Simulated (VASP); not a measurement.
# HfH2: equation of state with PBE

Crystal: HfH2.

```
CELL_PARAMETERS angstrom
-1.73900 1.73900 2.18050
1.73900 -1.73900 2.18050
1.73900 1.73900 -2.18050
ATOMIC_POSITIONS crystal
Hf 0.00000 0.00000 0.00000
H 0.25000 0.75000 0.50000
H 0.75000 0.25000 0.50000
```

```json
{
 "Program": "VASP 6.6.1",
 "Task": "equation of state",
 "Functional": "PBE",
 "Potentials or basis": "VASP PAW PBE potentials, release 64 (Hf_pv, H)",
 "Cutoff": "520 eV",
 "k mesh": "11 × 11 × 11",
 "Occupations": "fermi-dirac, width 0.05 eV",
 "Spin": "no spin polarisation"
}
```

```json
{
  "Equilibrium volume": "8.73 Å³/atom",
  "Bulk modulus at fixed shape and positions": "148 GPa",
  "Pressure derivative of the bulk modulus": "3.9"
}
```

Energy against volume, from the lowest point:
| volume (Å³/atom) | energy (meV/atom) |
| --- | --- |
| 8.265 | 12.17 |
| 8.440 | 4.37 |
| 8.616 | 0.44 |
| 8.792 | 0.00 |
| 8.968 | 2.73 |
| 9.144 | 8.33 |
| 9.320 | 16.52 |

All runs of the series together: 8.8 min on 1 thread of AMD EPYC 7R43 64-Core Processor (Zen 3), with other jobs on the host.

Caveat: the cell was scaled at fixed shape and fractional positions, which overstates the stiffness of a crystal with free parameters, most of all of layers and chains. Spin-orbit coupling is left out, which matters for the levels of Hf.
